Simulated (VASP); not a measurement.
Runs of VASP 6.6.1 on InP. It takes space group P6_3mc (No. 186, hexagonal). Conventional cell: a = 4.168 Å, b = 4.168 Å, c = 6.840 Å, α = 90.00°, β = 90.00°, γ = 120.00°. Around In (site symmetry 3m) lie 4 P at 2.55 to 2.56 Å. P (site symmetry 3m) is surrounded by 4 In at 2.55 to 2.56 Å. Measurements of this composition are mostly on another form, of space group No. 216.

```csv
task,level,potentials or basis,cell,k mesh,cutoff (eV),mesh quality,gap on the mesh (eV),pressure (GPa),relaxed volume (Å³/atom)
relaxation of cell and atoms,RPBE,"VASP PAW PBE potentials, release 64 (In_d, P)",relaxed,12 × 12 × 6,600,not flagged,(b),0.0,27.21
relaxation of cell and atoms,PBEsol,"VASP PAW PBE potentials, release 64 (In_d, P)",relaxed,6 × 6 × 2,600,coarse,0.64,0.0,25.36
relaxation of cell and atoms,LDA,"VASP PAW LDA potentials, release 64 (In_d, P)",relaxed,12 × 12 × 6,600,not flagged,0.67,0.0,24.73
relaxation of cell and atoms,PBEsol,"VASP PAW PBE potentials, release 64 (In_d, P)",relaxed,12 × 12 × 6,600,not flagged,0.63,0.0,25.39
relaxation of cell and atoms,PBEsol,"VASP PAW PBE potentials, release 64 (In, P)",relaxed,12 × 12 × 6,580,not flagged,0.55,0.0,(c)
single point,PBEsol,"VASP PAW PBE potentials, release 64 (In_d, P)",as given,12 × 12 × 6,520,not flagged,0.56,(a),-
relaxation of cell and atoms,PBEsol,"VASP PAW PBE potentials, release 64 (In_d, P)",relaxed,12 × 12 × 6,300,not flagged,0.66,0.0,25.25
```

Alike in all rows: no spin polarisation; smearing gaussian 0.02 eV.

Problem. Fill in the values left out.

Solution. (a) -0.9; (b) 0.47; (c) 26.07.

Caveats: some runs use coarse meshes; spin-orbit coupling is left out, which moves the levels of the heavy elements; the PAW data sets were made with another functional, which shifts forces and pressure a little (some runs); the cutoff is under 1.25 times the usual one of these potentials, so pressure, stress and relaxed cells hold a basis-set (Pulay) error (some runs).

A k mesh can miss the band edges, and the runs leave out spin-orbit coupling on In.

The runs don't all hold the same shells in valence.

Runs at the PBE level aren't shown here.

Wall-clock times with 4 atoms in the input: PBEsol single point, 69 s; PBEsol cell relaxation (4 runs), 52 s to 3.7 min each; RPBE cell relaxation, 5.6 min; LDA cell relaxation, 6.5 min. They ran on one MPI rank of Intel Xeon 6975P-C (Granite Rapids). Launch command: `mpirun -np 1 vasp_std > vasp.out`. Each time covers all that its run computed. The hosts were shared with other jobs, which can slow a run.
